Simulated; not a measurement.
MnAu₂ (I4/mmm); spiral at 0.667 of the way from Γ to M.

```yaml
crystal:
  lattice:
    - [-1.68150, 1.68150, 4.29600]
    - [1.68150, -1.68150, 4.29600]
    - [1.68150, 1.68150, -4.29600]
  atoms:
    - { symbol: Mn, position: [0.00000, 0.00000, 0.00000] }
    - { symbol: Au, position: [0.35000, 0.35000, 0.00000] }
    - { symbol: Au, position: [0.65000, 0.65000, 0.00000] }
```

The source of the geometry is a structure as deposited in COD (the entry's cell lengths or inner coordinates differ somewhat from later room-temperature determinations); atoms and cell stay fixed.

Settings: PBE, 12×12×12 k mesh, Fermi–Dirac smearing of 0.05 eV, spiral q = (0.3333, 0.3333, -0.3333). PAW means the program on its default frozen-core files. Site moments are integrated in spheres about the atoms. Start moments (μB): Mn1 3.8.

The self-consistent cycle went as follows.

| iteration | Harris–Foulkes energy less the last (meV) | density residual (eV) | ∫|m| (μB) |
| --- | --- | --- | --- |
| 1 | -15543.322 | 2.2e+02 | 0.7689 |
| 2 | -3520.113 | 2.4e+01 | 3.2338 |
| 3 | -246.155 | 2.3e+00 | 3.9096 |
| 4 | 190.310 | 1.4e+00 | 3.9831 |
| 5 | 186.255 | 5.7e-01 | 4.1529 |
| 6 | 123.255 | 3.5e-01 | 4.2303 |
| 7 | 113.418 | 2.2e-03 | 4.2359 |
| 8 | 58.332 | 1.5e-03 | 4.2574 |
| 9 | -0.039 | 3.0e-03 | 4.3226 |
| 10 | -0.182 | 1.2e-03 | 4.3201 |
| 11 | -0.049 | 1.9e-04 | 4.3224 |
| 12 | -0.012 | 2.1e-05 | 4.3223 |
| 13 | 0.000 | 1.2e-06 | 4.3227 |
| 14 | 0.000 | 6.2e-08 | 4.3228 |
| 15 | 0.000 | 7.0e-09 | 4.3227 |

Site moments (μB): Mn1 3.85, Au2 0.08, Au3 0.08. Cell moment 3.97 μB in the turning frame.

The runs typed with the search for lower states off end where their start leads. Spin–orbit coupling is left out although heavy atoms are present. None of this fixes the real material's magnetic order: only patterns that fit the cell were computed, at zero temperature, with a functional that can overstate moments.

The run behind this (3 atoms in its input) took 2 min of wall time on 2 threads of Arm Neoverse V2, with a peak memory of 0.99 GiB. Launch command: `dft run input.yaml --threads 2 --pin off --max-ram 6144MiB --backend cpu --events-out ev --progress --plain --runs-dir out`. The host was shared, so the time is rough. The program was a development build.
